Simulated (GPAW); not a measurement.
Write an ASE script for GPAW 26.7.0 that does the following.

```
Task                : relaxation of cell and atoms
Functional          : PBEsol
Potentials or basis : PAW data sets generated in the run's folder for this functional
Cutoff              : 600 eV
Basis               : pw
k mesh              : 6 × 6 × 6
Occupations         : fermi-dirac, width 0.05 eV
Spin                : collinear spin, ferromagnetic start
Starting moments    : [4.0, 4.0, 4.0, 0.0] μB
Target pressure     : 30 GPa
Maxiter             : 150
Optimizer           : BFGS
Fmax                : 0.02 eV/Å
Max steps           : 60
Target pressure     : 30 GPa
Convergence         : density=1e-05 forces=0.0001
```

Mn3Si:

```
Mn Si
1.0
     0.00000    2.86100    2.86100
     2.86100    0.00000    2.86100
     2.86100    2.86100    0.00000
Mn Si
3 1
Direct
  0.75000 0.75000 0.75000
  0.25000 0.25000 0.25000
  0.50000 0.50000 0.50000
  0.00000 0.00000 0.00000
```

The input as run:

run.py

```python
from ase import Atoms
from ase.filters import FrechetCellFilter
from ase.io import write
from ase.optimize import BFGS
from ase.units import GPa
from gpaw import GPAW, PW, setup_paths

setup_paths.insert(0, '.')

atoms = Atoms(['Mn', 'Mn', 'Mn', 'Si'],
              cell=[[0.0, 2.861, 2.861],
                    [2.861, 0.0, 2.861],
                    [2.861, 2.861, 0.0]],
              scaled_positions=[[0.75, 0.75, 0.75],
                                [0.25, 0.25, 0.25],
                                [0.5, 0.5, 0.5],
                                [0.0, 0.0, 0.0]],
              pbc=True)
atoms.set_initial_magnetic_moments([4.0, 4.0, 4.0, 0.0])

calc = GPAW(mode=PW(600),
            xc='PBEsol',
            kpts={'size': (6, 6, 6), 'gamma': True},
            occupations={'name': 'fermi-dirac', 'width': 0.05},
            nbands=44,
            convergence={'density': 1e-05, 'forces': 0.0001},
            maxiter=150,
            txt='gpaw.txt')
atoms.calc = calc
opt = BFGS(FrechetCellFilter(atoms, scalar_pressure=30 * GPa), trajectory='relax.traj', logfile='-')
done = opt.run(fmax=0.02, steps=60)
calc.write('gs.gpw')
write('result.traj', atoms)
print('Converged:', done)
print('Cell:', atoms.cell.cellpar().round(4))
print('Volume:', round(atoms.get_volume(), 4))
print(atoms.get_scaled_positions().round(5))
```

Potentials or basis: PAW data sets generated in the run's folder for this functional, pw.

The run is started by

```sh
$ gpaw-setup -f PBEsol Mn Si
$ OMP_NUM_THREADS=1 python run.py
```

Results of the run:

```json
{
  "Relaxed volume": "9.81 Å³/atom",
  "Relaxed cell": "a = 3.814 Å, b = 3.814 Å, c = 3.814 Å, α = 60.00°, β = 60.00°, γ = 60.00°",
  "Space group after relaxing (to 0.05 Å)": "Fm-3m (No. 225)",
  "Energy change on relaxing (the enthalpy is what falls)": "+52.2 meV/atom",
  "Ionic steps": "5",
  "Pressure after relaxing": "30.0 GPa",
  "Band gap on the k mesh": "none (metal or under the smearing width)",
  "Net moment": "1.71 μB per cell",
  "Site moments": "Mn +0.04, +1.56; Si +0.01 μB"
}
```

Caveat: each step starts from the last one's moments, so a moment once lost doesn't come back; the real-space grid changes only in steps as the cell moves; the volume moved by over 15 % at a fixed basis, so the end points are rough.

Run time: 5.4 min on 1 thread of Intel(R) Xeon(R) 6975P-C (Granite Rapids) (shared host), peak memory 0.32 GiB.
